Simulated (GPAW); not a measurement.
**Nb3Au in GPAW: convergence with smearing width (eV)**

Input of the first run (smearing width (eV) 0.5); the others differ in this setting and in those tied to it:

File run.py:

```python
from ase import Atoms
from ase.dft.bandgap import bandgap
from ase.io import write
from ase.units import GPa
from gpaw import GPAW, PW

atoms = Atoms(['Au', 'Au', 'Nb', 'Nb', 'Nb', 'Nb', 'Nb', 'Nb'],
              cell=[[5.215, 0.0, 0.0],
                    [0.0, 5.215, 0.0],
                    [0.0, 0.0, 5.215]],
              scaled_positions=[[0.5, 0.5, 0.5],
                                [0.0, 0.0, 0.0],
                                [0.0, 0.5, 0.25],
                                [0.0, 0.5, 0.75],
                                [0.5, 0.25, 0.0],
                                [0.75, 0.0, 0.5],
                                [0.5, 0.75, 0.0],
                                [0.25, 0.0, 0.5]],
              pbc=True)

calc = GPAW(mode=PW(600),
            xc='MGGA_X_R2SCAN+MGGA_C_R2SCAN',
            kpts={'size': (4, 4, 4), 'gamma': True},
            occupations={'name': 'methfessel-paxton', 'width': 0.5, 'order': 1},
            nbands=87,
            convergence={'density': 1e-05, 'energy': 1e-05},
            maxiter=100,
            txt='gpaw.txt')
atoms.calc = calc
energy = atoms.get_potential_energy()
forces = atoms.get_forces()
stress = atoms.get_stress()
calc.write('gs.gpw')
write('result.traj', atoms)
print(f'Energy: {energy:.6f} eV')
print('Forces (eV/A):')
print(forces.round(4))
print('Stress (GPa):', (stress / GPa).round(3))
print('Fermi level:', round(calc.get_fermi_level(), 4), 'eV')
print(f'Gap: {bandgap(calc)[0]:.4f} eV, direct: {bandgap(calc, direct=True)[0]:.4f} eV')
```

Potentials or basis: GPAW PAW data sets (gpaw-data 1.2.1), pw.

Command:

```console
$ OMP_NUM_THREADS=1 python run.py
```

Hardware: 1 thread of Arm Neoverse V1, with other jobs on the host.

Q: The values tried are 0.5, 0.3, 0.2, 0.15, 0.1, 0.05, 0.025, 0.01, loosest first. From which on does the pressure stay within 0.1 GPa of the tightest run that finished?

A: From 0.2 on.

```csv
smearing width (eV),"energy less the tightest run, at zero smearing (meV/atom)",pressure (GPa),SCF cycles,CPU time (s),peak memory (GiB)
0.5,0.97,0.29,12,310,0.5
0.3,1.04,0.03,12,310,0.5
0.2,0.13,-0.14,12,300,0.5
0.15,-0.26,-0.20,12,300,0.5
0.1,-0.25,-0.20,12,300,0.5
0.05,-0.09,-0.21,13,310,0.5
0.025,0.00,-0.18,12,300,0.5
0.01,timed out after 61 s,-,-,-,-
```

Against the tightest run, the energy stays within 1 meV/atom from 0.2 on. Narrower smearing needs a denser k mesh, so at a fixed mesh the narrowest width isn't the most accurate. The tightest run that finished is the yardstick and may itself not be fully converged.

Caveat, for the tightest run too: with these Cu and Au data sets, volumes or pressures lay over 1.5 % or 2 GPa off other programs in two to four cells of ten; this smearing can pin the Fermi level at a band edge; the PAW data sets were made with another functional, which shifts forces and pressure a little. The run has no spin-orbit coupling, so splittings on Au are missing.
